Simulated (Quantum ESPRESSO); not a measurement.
# BiBrO (P4/nmm) in Quantum ESPRESSO: equation of state

Aim: energy against volume of BiBrO in PBEsol, for its equilibrium volume and stiffness.

All numbers are computed with Quantum ESPRESSO 7.5; they aren't measurements. Logs are shortened: lines on timing, memory, paths and dates and some standing lists are left out, and cuts for length are marked.

## Step 1: Starting point

Symmetry: P4/nmm, No. 129, tetragonal system. Conventional cell: a = 3.916 Å, b = 3.916 Å, c = 8.077 Å, α = 90.00°, β = 90.00°, γ = 90.00°. Around Bi (site symmetry 4mm) lie 4 O at 2.32 Å. Br (site symmetry 4mm) is surrounded by 4 Bi at 3.18 Å and 4 O at 3.42 Å. O (site symmetry -4m2) has 4 Bi at 2.32 Å as nearest neighbours.

## Step 2: Single point, PBEsol, 19.40 Å³/atom

pw.in

```
&CONTROL
  calculation = 'scf'
  prefix = 'pwscf'
  outdir = './tmp'
  pseudo_dir = './pseudo'
  tprnfor = .true.
  tstress = .true.
  disk_io = 'nowf'
/
&SYSTEM
  ibrav = 0
  nat = 6
  ntyp = 3
  ecutwfc = 84
  nbnd = 38
  occupations = 'smearing'
  smearing = 'fd'
  degauss = 0.00367493
/
&ELECTRONS
  conv_thr = 1.2d-09
  electron_maxstep = 120
  mixing_beta = 0.5
/
ATOMIC_SPECIES
Bi   208.9804 Bi.upf
Br    79.9040 Br.upf
O     15.9990 O.upf
CELL_PARAMETERS angstrom
   3.8360592017    0.0000000000    0.0000000000
   0.0000000000    3.8360592017    0.0000000000
   0.0000000000    0.0000000000    7.9121170001
ATOMIC_POSITIONS crystal
Bi     0.5000000000    0.0000000000    0.8460000000
Bi     0.0000000000    0.5000000000    0.1540000000
Br     0.5000000000    0.0000000000    0.3470000000
Br     0.0000000000    0.5000000000    0.6530000000
O      0.5000000000    0.5000000000    0.0000000000
O      0.0000000000    0.0000000000    0.0000000000
K_POINTS automatic
7 7 4 0 0 0
```

Potentials or basis: PseudoDojo 0.4.1 SR PBEsol standard.

Run with:

```sh
$ OMP_NUM_THREADS=1 mpirun -n 2 pw.x -nk 2 -in pw.in > pw.out
```

pw.out:

```text
This program is part of the open-source Quantum ESPRESSO suite
     for quantum simulation of materials; please cite
         "P. Giannozzi et al., J. Phys.:Condens. Matter 21 395502 (2009);
         "P. Giannozzi et al., J. Phys.:Condens. Matter 29 465901 (2017);
         "P. Giannozzi et al., J. Chem. Phys. 152 154105 (2020);
     in publications or presentations arising from this work. More details at

     Message from routine setup:
     using ibrav=0 with symmetry is DISCOURAGED, use correct ibrav instead

     K-points division:     npool     =       2
     Subspace diagonalization in iterative solution of the eigenvalue problem:
     a serial algorithm will be used

     G-vector sticks info
     --------------------
     sticks:   dense  smooth     PW     G-vecs:    dense   smooth      PW
     Sum        1405    1405    401                81667    81667   12263

     Using Slab Decomposition

     bravais-lattice index     =            0
     lattice parameter (alat)  =       7.2491  a.u.
     unit-cell volume          =     785.7057 (a.u.)^3
     number of atoms/cell      =            6
     number of atomic types    =            3
     number of electrons       =        56.00
     number of Kohn-Sham states=           38
     kinetic-energy cutoff     =      84.0000  Ry
     charge density cutoff     =     336.0000  Ry
     scf convergence threshold =      1.2E-09
     mixing beta               =       0.5000
     number of iterations used =            8  plain     mixing
     Exchange-correlation= PBESOL
                           (   1   4  10   8   0   0   0)

     celldm(1)=   7.249101  celldm(2)=   0.000000  celldm(3)=   0.000000
     celldm(4)=   0.000000  celldm(5)=   0.000000  celldm(6)=   0.000000

     crystal axes: (cart. coord. in units of alat)
               a(1) = (   1.000000   0.000000   0.000000 )
               a(2) = (   0.000000   1.000000   0.000000 )
               a(3) = (   0.000000   0.000000   2.062564 )

     reciprocal axes: (cart. coord. in units 2 pi/alat)
               b(1) = (  1.000000  0.000000  0.000000 )
               b(2) = (  0.000000  1.000000  0.000000 )
               b(3) = (  0.000000  0.000000  0.484833 )

     PseudoPot. # 1 for Bi read from file:
     Bi.upf
     Pseudo is Norm-conserving + core correction, Zval = 15.0
     Generated using ONCVPSP code by D. R. Hamann
     Using radial grid of 1472 points,  6 beta functions with:
                l(1) =   0
                l(2) =   0
                l(3) =   1
                l(4) =   1
                l(5) =   2
                l(6) =   2

     PseudoPot. # 2 for Br read from file:
     Br.upf
     Pseudo is Norm-conserving + core correction, Zval =  7.0
     Generated using ONCVPSP code by D. R. Hamann
     Using radial grid of 1098 points,  6 beta functions with:
                l(1) =   0
                l(2) =   0
                l(3) =   1
                l(4) =   1
                l(5) =   2
                l(6) =   2

     PseudoPot. # 3 for O  read from file:
     O.upf
     Pseudo is Norm-conserving + core correction, Zval =  6.0
     Generated using ONCVPSP code by D. R. Hamann
     Using radial grid of  936 points,  5 beta functions with:
                l(1) =   0
                l(2) =   0
                l(3) =   1
                l(4) =   1
                l(5) =   2

     atomic species   valence    mass     pseudopotential
     Bi               15.00   208.98040     Bi( 1.00)
     Br                7.00    79.90400     Br( 1.00)
     O                 6.00    15.99900     O ( 1.00)

     16 Sym. Ops., with inversion, found ( 8 have fractional translation)

   Cartesian axes

     site n.     atom                  positions (alat units)
         1        Bi     tau(   1) = (   0.5000000   0.0000000   1.7449290  )
         2        Bi     tau(   2) = (   0.0000000   0.5000000   0.3176348  )
         3        Br     tau(   3) = (   0.5000000   0.0000000   0.7157097  )
         4        Br     tau(   4) = (   0.0000000   0.5000000   1.3468542  )
         5        O      tau(   5) = (   0.5000000   0.5000000   0.0000000  )
         6        O      tau(   6) = (   0.0000000   0.0000000   0.0000000  )

     number of k points=    30  Fermi-Dirac smearing, width (Ry)=  0.0037
                       cart. coord. in units 2pi/alat
        k(    1) = (   0.0000000   0.0000000   0.0000000), wk =   0.0102041
        k(    2) = (   0.0000000   0.0000000   0.1212084), wk =   0.0204082
        k(    3) = (   0.0000000   0.0000000  -0.2424167), wk =   0.0102041
        k(    4) = (   0.0000000   0.1428571   0.0000000), wk =   0.0408163
        k(    5) = (   0.0000000   0.1428571   0.1212084), wk =   0.0816327
        k(    6) = (   0.0000000   0.1428571  -0.2424167), wk =   0.0408163
[... 22 lines left out ...]
        k(   29) = (   0.4285714   0.4285714   0.1212084), wk =   0.0816327
        k(   30) = (   0.4285714   0.4285714  -0.2424167), wk =   0.0408163

     Dense  grid:    81667 G-vectors     FFT dimensions: (  48,  48,  90)

     Initial potential from superposition of free atoms

     starting charge      55.9984, renormalised to      56.0000
     Starting wfcs are   34 randomized atomic wfcs +    4 random wfcs

     Self-consistent Calculation

     iteration #  1     ecut=    84.00 Ry     beta= 0.50
     Davidson diagonalization with overlap
     ethr =  1.00E-02,  avg # of iterations =  7.3

     total energy              =    -456.25026916 Ry
     estimated scf accuracy    <       1.12462601 Ry

     iteration #  2     ecut=    84.00 Ry     beta= 0.50
     Davidson diagonalization with overlap
     ethr =  2.01E-03,  avg # of iterations =  2.1

     total energy              =    -456.38350634 Ry
     estimated scf accuracy    <       1.43938489 Ry

     iteration #  3     ecut=    84.00 Ry     beta= 0.50
     Davidson diagonalization with overlap
     ethr =  2.01E-03,  avg # of iterations =  2.3

     total energy              =    -456.66342644 Ry
     estimated scf accuracy    <       0.19866886 Ry

     iteration #  4     ecut=    84.00 Ry     beta= 0.50
     Davidson diagonalization with overlap
     ethr =  3.55E-04,  avg # of iterations =  2.5

     total energy              =    -456.68763561 Ry
     estimated scf accuracy    <       0.00733529 Ry

     iteration #  5     ecut=    84.00 Ry     beta= 0.50
     Davidson diagonalization with overlap
     ethr =  1.31E-05,  avg # of iterations =  4.9
[... 22 lines left out ...]
     total energy              =    -456.68913913 Ry
     estimated scf accuracy    <       0.00000166 Ry

     iteration #  9     ecut=    84.00 Ry     beta= 0.50
     Davidson diagonalization with overlap
     ethr =  2.97E-09,  avg # of iterations =  1.6

     total energy              =    -456.68913942 Ry
     estimated scf accuracy    <       0.00000004 Ry

     iteration # 10     ecut=    84.00 Ry     beta= 0.50
     Davidson diagonalization with overlap
     ethr =  6.61E-11,  avg # of iterations =  2.1

     total energy              =    -456.68913942 Ry
     estimated scf accuracy    <       0.00000001 Ry

     iteration # 11     ecut=    84.00 Ry     beta= 0.50
     Davidson diagonalization with overlap
     ethr =  2.18E-11,  avg # of iterations =  1.6

     End of self-consistent calculation

          k = 0.0000 0.0000 0.0000 ( 10207 PWs)   bands (ev):

   -13.6264 -13.3545 -13.3545 -13.3336 -13.3329 -13.2878 -13.2588 -13.2575
   -13.2575 -13.2211 -10.6550  -7.6473  -5.4311  -5.2035  -1.1864   1.4792
     3.3175   3.3175   6.3285   6.4975   6.4975   6.5934   7.3059   7.3211
     7.3211   7.6104   7.6104   7.7574  11.0135  11.8991  13.6882  13.6882
    15.1617  15.4851  15.4851  16.5688  16.7079  17.9132

          k = 0.0000 0.0000 0.1212 ( 10228 PWs)   bands (ev):

   -13.6264 -13.3545 -13.3545 -13.3336 -13.3329 -13.2878 -13.2588 -13.2575
   -13.2575 -13.2211 -10.6541  -7.6473  -5.5661  -5.0497  -1.2043   1.4529
     3.3232   3.3232   6.3282   6.4515   6.4665   6.4665   7.1691   7.1691
     7.4115   7.8219   7.8219   8.0698  10.8367  11.5138  13.5740  13.5740
    15.2946  15.5433  15.5433  16.4581  17.0758  18.6069

          k = 0.0000 0.0000-0.2424 ( 10244 PWs)   bands (ev):

   -13.6264 -13.3544 -13.3544 -13.3336 -13.3329 -13.2878 -13.2588 -13.2575
   -13.2575 -13.2211 -10.6532  -7.6473  -5.6465  -4.9502  -1.2226   1.4272
     3.3290   3.3290   6.3278   6.3454   6.4335   6.4335   7.0905   7.0905
     7.5248   7.9630   7.9630   8.3822  10.7098  11.0639  13.4657  13.4657
    15.5040  15.5944  15.5944  16.1427  18.2149  18.5984

          k = 0.0000 0.1429 0.0000 ( 10237 PWs)   bands (ev):

   -13.6196 -13.3519 -13.3517 -13.3320 -13.3233 -13.2987 -13.2804 -13.2791
   -13.2434 -13.2240 -10.4846  -7.7545  -5.3512  -5.1279  -1.3126   1.1586
     3.3641   3.4616   5.6575   6.3314   6.3910   6.4477   6.5141   7.3943
     7.6727   7.7830   8.0150   8.0220  11.7154  12.2474  13.2485  13.5734
    14.6125  15.2917  16.0945  16.7672  17.1710  18.5813
[... 187 lines left out ...]
   -13.6216 -13.6110 -13.3112 -13.3071 -13.2567 -13.2549 -13.2522 -13.2516
   -13.2468 -13.2412  -8.7228  -8.5445  -4.6739  -4.6490  -1.8762  -1.6831
     3.2912   3.6296   4.5268   5.1732   5.3446   5.8172   7.1251   7.2295
     7.2574   7.3088   7.4417   7.6807  12.1136  12.1572  13.6714  13.8841
    15.1408  15.2616  17.3602  17.5890  19.4152  19.4181

          k = 0.4286 0.4286 0.1212 ( 10173 PWs)   bands (ev):

   -13.6216 -13.6109 -13.3111 -13.3069 -13.2567 -13.2549 -13.2524 -13.2518
   -13.2468 -13.2412  -8.7226  -8.5445  -4.6765  -4.6451  -1.8809  -1.6921
     3.2838   3.5597   4.6661   5.4134   5.4457   6.0035   6.7220   6.8664
     7.2086   7.3087   7.4980   7.5510  12.2145  12.5031  13.8276  14.0803
    14.8136  14.9955  17.7168  17.9999  19.4420  19.4993

          k = 0.4286 0.4286-0.2424 ( 10162 PWs)   bands (ev):

   -13.6215 -13.6109 -13.3110 -13.3067 -13.2567 -13.2550 -13.2525 -13.2519
   -13.2468 -13.2412  -8.7224  -8.5444  -4.6785  -4.6418  -1.8855  -1.7011
     3.2751   3.4999   4.8487   5.5169   5.8931   6.1926   6.3462   6.3896
     7.2016   7.3087   7.3785   7.3849  12.3650  12.9548  13.9474  14.3776
    14.4076  14.5787  18.3192  18.6804  19.4335  19.5769

     the Fermi energy is     9.7224 ev

!    total energy              =    -456.68913942 Ry
     estimated scf accuracy    <          2.6E-10 Ry
     smearing contrib. (-TS)   =      -0.00000000 Ry
     internal energy E=F+TS    =    -456.68913942 Ry

     The total energy is F=E-TS. E is the sum of the following terms:
     one-electron contribution =    -209.74954542 Ry
     hartree contribution      =     140.21571771 Ry
     xc contribution           =    -123.31649682 Ry
     ewald contribution        =    -263.83881490 Ry

     convergence has been achieved in  11 iterations

     Forces acting on atoms (cartesian axes, Ry/au):

     atom    1 type  1   force =     0.00000000    0.00000000   -0.04104231
     atom    2 type  1   force =     0.00000000    0.00000000    0.04104231
     atom    3 type  2   force =     0.00000000    0.00000000    0.00436370
     atom    4 type  2   force =     0.00000000    0.00000000   -0.00436370
     atom    5 type  3   force =     0.00000000    0.00000000    0.00000000
     atom    6 type  3   force =     0.00000000    0.00000000    0.00000000

     Total force =     0.058370     Total SCF correction =     0.000009

     Computing stress (Cartesian axis) and pressure

          total   stress  (Ry/bohr**3)                   (kbar)     P=       68.49
   0.00049516   0.00000000   0.00000000           72.84        0.00        0.00
   0.00000000   0.00049516   0.00000000            0.00       72.84        0.00
   0.00000000   0.00000000   0.00040635            0.00        0.00       59.78

=------------------------------------------------------------------------------=
   JOB DONE.
=------------------------------------------------------------------------------=
```

Wall time 90 s (2 MPI ranks of Arm Neoverse V2, shared host); peak memory 0.46 GiB.

What came out:

| Quantity | Value |
| --- | --- |
| Free energy | -6213.5723 eV |
| Pressure | 6.8 GPa |
| Largest force | 1.055 eV/Å |
| Band gap on the k mesh | 2.08 eV, indirect (least direct gap 2.33 eV) |

Caveat: spin-orbit coupling is left out, which as a rule narrows the gap of such compounds by several tenths of an eV; an odd mesh through Γ misses points on the zone boundary, where band edges often lie; forces of over 1 eV/Å show positions far from the minimum, so gaps and moduli don't describe the material at rest.

## Step 3: Single point, PBEsol, 19.82 Å³/atom

pw.in, as its differences from that of step 2:

```diff
@@ -29,5 +29,5 @@
 CELL_PARAMETERS angstrom
-   3.8360592017    0.0000000000    0.0000000000
-   0.0000000000    3.8360592017    0.0000000000
-   0.0000000000    0.0000000000    7.9121170001
+   3.8630745932    0.0000000000    0.0000000000
+   0.0000000000    3.8630745932    0.0000000000
+   0.0000000000    0.0000000000    7.9678379697
 ATOMIC_POSITIONS crystal
```

Potentials or basis: PseudoDojo 0.4.1 SR PBEsol standard.

Run with:

```sh
$ OMP_NUM_THREADS=1 mpirun -n 2 pw.x -nk 2 -in pw.in > pw.out
```

Wall time 91 s (2 MPI ranks of Arm Neoverse V2, shared host); peak memory 0.46 GiB.

Results (log left out):

| Item | Value |
| --- | --- |
| Free energy | -6213.6594 eV |
| Pressure | 4.4 GPa |
| Largest force | 0.765 eV/Å |
| Band gap on the k mesh | 2.08 eV, indirect (least direct gap 2.31 eV) |

Caveat: spin-orbit coupling is left out, which as a rule narrows the gap of such compounds by several tenths of an eV; an odd mesh through Γ misses points on the zone boundary, where band edges often lie.

## Step 4: Single point, PBEsol, 20.23 Å³/atom

pw.in, as its differences from that of step 3:

```diff
@@ -29,5 +29,5 @@
 CELL_PARAMETERS angstrom
-   3.8630745932    0.0000000000    0.0000000000
-   0.0000000000    3.8630745932    0.0000000000
-   0.0000000000    0.0000000000    7.9678379697
+   3.8897173289    0.0000000000    0.0000000000
+   0.0000000000    3.8897173289    0.0000000000
+   0.0000000000    0.0000000000    8.0227903129
 ATOMIC_POSITIONS crystal
```

Run with:

```sh
$ OMP_NUM_THREADS=1 mpirun -n 2 pw.x -nk 2 -in pw.in > pw.out
```

It took 92 s on 2 MPI ranks of Arm Neoverse V2, shared host; peak memory 0.48 GiB.

The run converged. Its results:

* Free energy: -6213.7114 eV
* Pressure: 2.3 GPa
* Largest force: 0.496 eV/Å
* Band gap on the k mesh: 2.08 eV, indirect (least direct gap 2.29 eV)

Caveat: spin-orbit coupling is left out, which as a rule narrows the gap of such compounds by several tenths of an eV; an odd mesh through Γ misses points on the zone boundary, where band edges often lie.

## Step 5: Single point, PBEsol, 20.64 Å³/atom

pw.in, as its differences from that of step 4:

```diff
@@ -29,5 +29,5 @@
 CELL_PARAMETERS angstrom
-   3.8897173289    0.0000000000    0.0000000000
-   0.0000000000    3.8897173289    0.0000000000
-   0.0000000000    0.0000000000    8.0227903129
+   3.9160000000    0.0000000000    0.0000000000
+   0.0000000000    3.9160000000    0.0000000000
+   0.0000000000    0.0000000000    8.0770000000
 ATOMIC_POSITIONS crystal
```

Run with:

```sh
$ OMP_NUM_THREADS=1 mpirun -n 2 pw.x -nk 2 -in pw.in > pw.out
```

It took 95 s on 2 MPI ranks of Arm Neoverse V2, shared host; peak memory 0.48 GiB.

It converged, with:

- Free energy: -6213.7319 eV
- Pressure: 0.4 GPa
- Largest force: 0.248 eV/Å
- Band gap on the k mesh: 2.08 eV, indirect (least direct gap 2.27 eV)

Caveat: spin-orbit coupling is left out, which as a rule narrows the gap of such compounds by several tenths of an eV; an odd mesh through Γ misses points on the zone boundary, where band edges often lie.

## Step 6: Single point, PBEsol, 21.06 Å³/atom

pw.in, as its differences from that of step 5:

```diff
@@ -29,5 +29,5 @@
 CELL_PARAMETERS angstrom
-   3.9160000000    0.0000000000    0.0000000000
-   0.0000000000    3.9160000000    0.0000000000
-   0.0000000000    0.0000000000    8.0770000000
+   3.9419345306    0.0000000000    0.0000000000
+   0.0000000000    3.9419345306    0.0000000000
+   0.0000000000    0.0000000000    8.1304916251
 ATOMIC_POSITIONS crystal
```

Potentials or basis: PseudoDojo 0.4.1 SR PBEsol standard.

Run with:

```sh
$ OMP_NUM_THREADS=1 mpirun -n 2 pw.x -nk 2 -in pw.in > pw.out
```

It took 96 s on 2 MPI ranks of Arm Neoverse V2, shared host; peak memory 0.48 GiB.

Results (log left out):

```yaml
Free_energy: -6213.7241 eV
Pressure: -1.4 GPa
Largest_force: 0.198 eV/Å
Band_gap_on_the_k_mesh: 2.07 eV, indirect (least direct gap 2.24 eV)
```

Caveat: spin-orbit coupling is left out, which as a rule narrows the gap of such compounds by several tenths of an eV; an odd mesh through Γ misses points on the zone boundary, where band edges often lie.

## Step 7: Single point, PBEsol, 21.47 Å³/atom

pw.in, as its differences from that of step 6:

```diff
@@ -29,5 +29,5 @@
 CELL_PARAMETERS angstrom
-   3.9419345306    0.0000000000    0.0000000000
-   0.0000000000    3.9419345306    0.0000000000
-   0.0000000000    0.0000000000    8.1304916251
+   3.9675322254    0.0000000000    0.0000000000
+   0.0000000000    3.9675322254    0.0000000000
+   0.0000000000    0.0000000000    8.1832885047
 ATOMIC_POSITIONS crystal
```

Run with:

```sh
$ OMP_NUM_THREADS=1 mpirun -n 2 pw.x -nk 2 -in pw.in > pw.out
```

Wall time 1.7 min (2 MPI ranks of Arm Neoverse V2, shared host); peak memory 0.5 GiB.

It converged, with:

```yaml
Free_energy: -6213.6910 eV
Pressure: -2.9 GPa
Largest_force: 0.261 eV/Å
Band_gap_on_the_k_mesh: 2.06 eV, indirect (least direct gap 2.22 eV)
```

Caveat: spin-orbit coupling is left out, which as a rule narrows the gap of such compounds by several tenths of an eV; an odd mesh through Γ misses points on the zone boundary, where band edges often lie.

## Step 8: Single point, PBEsol, 21.88 Å³/atom

pw.in, as its differences from that of step 7:

```diff
@@ -29,5 +29,5 @@
 CELL_PARAMETERS angstrom
-   3.9675322254    0.0000000000    0.0000000000
-   0.0000000000    3.9675322254    0.0000000000
-   0.0000000000    0.0000000000    8.1832885047
+   3.9928038126    0.0000000000    0.0000000000
+   0.0000000000    3.9928038126    0.0000000000
+   0.0000000000    0.0000000000    8.2354127667
 ATOMIC_POSITIONS crystal
```

Run with:

```sh
$ OMP_NUM_THREADS=1 mpirun -n 2 pw.x -nk 2 -in pw.in > pw.out
```

It took 1.8 min on 2 MPI ranks of Arm Neoverse V2, shared host; peak memory 0.5 GiB.

Results (log left out):

```yaml
Free_energy: -6213.6354 eV
Pressure: -4.3 GPa
Largest_force: 0.393 eV/Å
Band_gap_on_the_k_mesh: 2.04 eV, indirect (least direct gap 2.19 eV)
```

Caveat: spin-orbit coupling is left out, which as a rule narrows the gap of such compounds by several tenths of an eV; an odd mesh through Γ misses points on the zone boundary, where band edges often lie.

## Step 9: Equation of state, PBEsol

Potentials or basis: PseudoDojo 0.4.1 SR PBEsol standard.

No new run: the results of the series are fitted here.

What came out:

```yaml
Equilibrium_volume: 20.73 Å³/atom
Bulk_modulus_at_fixed_shape_and_positions: 89 GPa
Pressure_derivative_of_the_bulk_modulus: 4.5
```

Energy against volume, from the lowest point:
```
volume (Å³/atom)  energy (meV/atom)
          19.405              26.60
          19.818              12.07
          20.231               3.41
          20.644               0.00
          21.056               1.30
          21.469               6.80
          21.882              16.08
```

Caveat: the cell was scaled at fixed shape and fractional positions, which overstates the stiffness of a crystal with free parameters, most of all of layers and chains; spin-orbit coupling is left out, which moves the levels of the heavy elements.
